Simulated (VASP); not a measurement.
# MgTe: optical spectrum of independent particles, by functional and spin-orbit coupling

MgTe, P6_3mc (no. 186), 4 atoms in the cell.

| Functional | Spin-orbit coupling | ε at zero frequency, electronic | Refractive index at 633 nm | Refractive index at 1064 nm | Direct gap on the mesh (eV) |
|---|---|---|---|---|---|
| PBE | no | 5.99 | 2.64 | 2.51 | 2.55 |
| LDA | no | 6.25 | 2.72 | 2.57 | 2.34 |
| PBEsol | no | 6.15 | 2.69 | 2.54 | 2.44 |
| r2SCAN | no | 5.21 | 2.41 | 2.32 | 3.26 |
| TB-mBJ | no | 4.83 | 2.31 | 2.23 | 3.63 |
| RPBE | no | 5.77 | 2.57 | 2.46 | 2.73 |
| PBE | yes | 6.04 | 2.66 | 2.52 | 2.33 |
| TB-mBJ | yes | 4.86 | 2.31 | 2.24 | 3.42 |

Limits: rows 1, 2, 3, 4, 5, 6: spin-orbit coupling is left out, which can matter with atoms this heavy; the pull between electron and hole is left out; rows 1, 2, 3, 4, 6, 7: the onset follows the functional's gap, which semilocal functionals usually make too small; ε and the spectrum are means over the tensor's diagonal, which can differ by direction here.

## Input of the first row

INCAR:
```
SYSTEM = MgTe
ALGO     = Normal         ! electronic algorithm
CSHIFT   = 0.1          
EDIFF    = 1E-7           ! SCF threshold, eV
ENCUT    = 230            ! plane-wave cutoff, eV
GGA      = PE             ! functional
ISMEAR   = 0              ! smearing method
KPAR     = 4            
LASPH    = .True.         ! aspherical terms in the spheres
LCHARG   = .False.        ! write CHGCAR
LOPTICS  = .True.         ! frequency-dependent dielectric function
LWAVE    = .True.         ! write WAVECAR
NBANDS   = 32             ! bands
NEDOS    = 2000           ! points of the DOS
PREC     = Accurate       ! precision mode
SIGMA    = 0.02           ! smearing width, eV
```

KPOINTS:
```
k-points
0
Gamma
  10 10 6
```

POSCAR:
```
MgTe
1.0
    4.5200000000      0.0000000000      0.0000000000
   -2.2600000000      3.9144348251      0.0000000000
    0.0000000000      0.0000000000      7.3300000000
Te Mg
2 2
Direct
    0.6666666667      0.3333333333      0.8850000000
    0.3333333333      0.6666666667      0.3850000000
    0.6666666667      0.3333333333      0.5000000000
    0.3333333333      0.6666666667      0.0000000000
```

Commands:
```
cat potpaw_PBE.64/Te/POTCAR potpaw_PBE.64/Mg/POTCAR > POTCAR
mpirun -np 4 vasp_std > vasp.out
```

Changes of row 7 against the first:
```
- NBANDS = 32
+ NBANDS = 64
+ LSORBIT = True
+ MAGMOM = 12*0
+ GGA_COMPAT = False
- mpirun -np 4 vasp_std > vasp.out
+ mpirun -np 4 vasp_ncl > vasp.out
```

VASP 6.6.1 took 23 s on 4 cores (AMD EPYC 7R43 (Zen 3)), a shared host.
